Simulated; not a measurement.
# La2Sb (I4/mmm): a single-point run

Wanted: a converged single-point run for La2Sb (I4/mmm), and a check of what comes out. The structure is shown as the input types it.

Computed with an electronic-structure code (DFT PBE, scalar-relativistic, plane waves, PAW, unless a step's input says otherwise).

## 1. The structure to begin with

Symmetry: I4/mmm, No. 139, tetragonal system. Conventional cell: a = 4.626 Å, b = 4.626 Å, c = 18.121 Å, α = 90.00°, β = 90.00°, γ = 90.00°. La (site symmetry mmm) has 4 La at 3.27 Å and 4 Sb at 3.41 Å in its first shell of neighbours. La (site symmetry 4mm) is surrounded by 5 Sb at 3.32 to 3.35 Å. Sb (site symmetry 4mm) is surrounded by 9 La at 3.32 to 3.41 Å.

As a file:

```cif
data_structure
_symmetry_space_group_name_H-M 'I4/mmm'
_symmetry_Int_Tables_number 139
_cell_length_a 4.6261
_cell_length_b 4.6261
_cell_length_c 18.1206
_cell_angle_alpha 90.000
_cell_angle_beta 90.000
_cell_angle_gamma 90.000
_cell_volume 387.80
loop_
_atom_site_label
_atom_site_type_symbol
_atom_site_symmetry_multiplicity
_atom_site_Wyckoff_symbol
_atom_site_fract_x
_atom_site_fract_y
_atom_site_fract_z
_atom_site_occupancy
La1 La 4 c 0.00000 0.50000 0.00000 1
La2 La 4 e 0.00000 0.00000 0.32103 1
Sb1 Sb 4 e 0.00000 0.00000 0.13798 1
```

## 2. Input and run

File input.yaml:

```yaml
crystal:
  lattice:
    - [-2.313058852578, 2.313058852578, 9.06027834769]
    - [2.313058852578, -2.313058852578, 9.06027834769]
    - [2.313058852578, 2.313058852578, -9.06027834769]
  atoms:
    - { symbol: La, position: [0.5, 2.196600798838e-20, 0.5] }
    - { symbol: La, position: [2.196600798838e-20, 0.5, 0.5] }
    - { symbol: La, position: [0.3210271772985, 0.3210271772985, 8.991151499915e-35] }
    - { symbol: La, position: [0.6789728227015, 0.6789728227015, 1.747390447844e-34] }
    - { symbol: Sb, position: [0.1379842651419, 0.1379842651419, 1.903898456544e-34] }
    - { symbol: Sb, position: [0.8620157348581, 0.8620157348581, 2.998418728515e-34] }
basis:
  ecutwfc: 420
  ecutrho_ratio: 4
kpoints:
  mp_grid: { grid: [8, 8, 8] }
hamiltonian:
  xc: pbe
scf:
  occupations: { method: fixed }
  max_iter: 60
output:
  forces: true
  stress: true
```

Started as:

```
dft run input.yaml --threads 8 --pin off --max-ram 12288MiB --backend cpu --events-out ev --progress --plain --runs-dir out
```

**Question.** How will this run end, and is anything wrong with its input?

The run converged and reported no error, with warnings (band overlap at count, metallic iterate). Convergence says nothing about whether the input makes sense.

Look at the input: scf.occupations.method is fixed; scf.occupations.width is missing. What could go wrong: fixed occupations where they can't hold. It still converged here, which does not make the setting sound.

The test: set scf.occupations.method to gaussian and scf.occupations.width to 0.05.

Cost: of two timed runs behind this (inputs of 6 atoms), the shorter took 4.5 s of wall time and the longer 5.7 s, on 8 threads of Arm Neoverse V2. Of these: PBE single point, 4.5 s. The hosts were shared, and the program was a development build.
